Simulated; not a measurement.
A relaxation computed with an electronic-structure code, from input to last step.

```yaml
crystal:
  lattice:
    - [-1.6037461058, 1.6037461058, 2.0494611662]
    - [1.6037461058, -1.6037461058, 2.0494611662]
    - [1.6037461058, 1.6037461058, -2.0494611662]
  atoms:
    - { symbol: Co, position: [0.0, 0.0, 0.0], spin: 2.73 }
    - { symbol: O, position: [0.5, 0.5, 0.0], spin: 0.35 }
basis:
  ecutwfc: 420
kpoints:
  mp_grid: { grid: [20, 20, 20] }
hamiltonian:
  xc: pbe
scf:
  occupations: { method: gaussian, width: 0.1 }
output:
  forces: true
  stress: true
  eigenvalues: true
  populations: true
magnetization:
  spin_polarized: true
relax:
  adjacent_minimum: "off"
  f_tol: 0.01
  max_steps: 30
  cell: { stress_tol: 0.1, fix: [volume] }
```

```bash
dft run input.yaml --threads 1 --pin off --max-ram 2560MiB --backend cpu --events-out ev --progress --plain --runs-dir out
```

Level of theory: DFT PBE, scalar-relativistic, plane waves, PAW.

The volume is held at 1.1 times that of the relaxed cell.

Of 7 frames 6 are shown, positions in Å and forces in eV/Å; the SCF threshold varies from step to step. Steps run on the plane waves of an earlier cell, with a Pulay correction in the pressure. The basis is chosen afresh for the last frame, the zero of the energies, and at times for earlier ones too; energy and pressure step there, also at an unchanged geometry.

```xyz
2
Lattice="-1.6037 1.6037 2.0495 1.6037 -1.6037 2.0495 1.6037 1.6037 -2.0495" Properties=species:S:1:pos:R:3:forces:R:3 pbc="T T T" step=1 free_energy_over_end_meV_per_atom=2.90 pressure_GPa=-11.53
Co    0.0000    0.0000    0.0000    0.0000    0.0000    0.0000
O     0.0000    0.0000    2.0495    0.0000    0.0000    0.0000
2
Lattice="-1.6053 1.6053 2.0454 1.6053 -1.6053 2.0454 1.6053 1.6053 -2.0454" Properties=species:S:1:pos:R:3:forces:R:3 pbc="T T T" step=2 free_energy_over_end_meV_per_atom=2.55 pressure_GPa=-11.39
Co    0.0000    0.0000    0.0000    0.0000    0.0000    0.0000
O     0.0000    0.0000    2.0454    0.0000    0.0000    0.0000
2
Lattice="-1.6324 1.6324 1.9781 1.6324 -1.6324 1.9781 1.6324 1.6324 -1.9781" Properties=species:S:1:pos:R:3:forces:R:3 pbc="T T T" step=3 free_energy_over_end_meV_per_atom=0.64 pressure_GPa=-8.31
Co    0.0000    0.0000    0.0000    0.0000    0.0000    0.0000
O     0.0000    0.0000    1.9781    0.0000    0.0000    0.0000
2
Lattice="-1.6253 1.6253 1.9954 1.6253 -1.6253 1.9954 1.6253 1.6253 -1.9954" Properties=species:S:1:pos:R:3:forces:R:3 pbc="T T T" step=4 free_energy_over_end_meV_per_atom=0.26 pressure_GPa=-9.24
Co    0.0000    0.0000    0.0000    0.0000    0.0000    0.0000
O     0.0000    0.0000    1.9954    0.0000    0.0000    0.0000
2
Lattice="-1.6253 1.6253 1.9954 1.6253 -1.6253 1.9954 1.6253 1.6253 -1.9954" Properties=species:S:1:pos:R:3:forces:R:3 pbc="T T T" step=5 free_energy_over_end_meV_per_atom=0.02 pressure_GPa=-9.19
Co    0.0000    0.0000    0.0000    0.0000    0.0000    0.0000
O     0.0000    0.0000    1.9954    0.0000    0.0000    0.0000
2
Lattice="-1.6266 1.6266 1.9922 1.6266 -1.6266 1.9922 1.6266 1.6266 -1.9922" Properties=species:S:1:pos:R:3:forces:R:3 pbc="T T T" step=7 free_energy_over_end_meV_per_atom=0.00 pressure_GPa=-9.03
Co    0.0000    0.0000    0.0000    0.0000    0.0000    0.0000
O     0.0000    0.0000    1.9922    0.0000    0.0000    0.0000
```

Time: 4.7 min on 1 thread of Arm Neoverse V1 (shared host), peak memory 0.68 GiB.

The cell holds one magnetic atom, so it can only be ferromagnetic; an antiferromagnetic order may lie lower.